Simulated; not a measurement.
# Fm-3m: 4 crystals compared

All 4 crystals share space group Fm-3m (No. 225) and the same kinds of sites, 2 atoms in the primitive cell. They are database entries and needn't be the stable phases. The set is a selection: crystals with an unstable lattice, a very soft shear in a metal or doubtful stress slopes were left out. Cells are relaxed by PAW under the functional.

Quantity: elastic moduli (Hill averages, relaxed ions; θ_D from sound speeds over directions). Level: PBEsol, all-electron LAPW, scalar-relativistic.

| crystal | cell (conventional) | k mesh | smearing (eV) |
| --- | --- | --- | --- |
| LaBi | a = 6.557 Å | 12×12×12 | 0.08 |
| LiH | a = 3.981 Å | 10×10×10 | none |
| LiF | a = 4.008 Å | 10×10×10 | none |
| LiCl | a = 5.063 Å | 8×8×8 | none |

Problem. Rank them by C11, lowest first.
A. LiF
B. LiH
C. LaBi
D. LiCl

Solution. D (63.5 GPa), B (90.1 GPa), A (125 GPa), C (132 GPa).

All values:

```csv
crystal,B (GPa),G (GPa),C11 (GPa),C44 (GPa),ν,θ_D (K)
LaBi,52.7,28.1,132,16.0,0.274,179
LiH,36.9,44.8,90.1,48.4,0.068,1192
LiF,71.9,52.0,125,62.0,0.209,721
LiCl,35.1,23.8,63.5,25.6,0.224,431
```

Caveats: responses of metals move with mesh and smearing (LaBi); no spin-orbit coupling on heavy atoms (LaBi); the softest shear constant rests on one k mesh, and a soft shear can herald a distortion on cooling (LaBi).

Cost: 4 timed runs behind this (PBEsol elastic-constant; inputs of 2 atoms) took 13 s to 9.8 min of wall time each, on one thread of various Arm Neoverse and Intel Xeon processors. Launch command of the longest: `dft run input.yaml --threads 1 --pin off --max-ram 2048MiB --backend cpu --events-out ev --progress --plain --runs-dir out`. The hosts were shared, and the program was a development build.
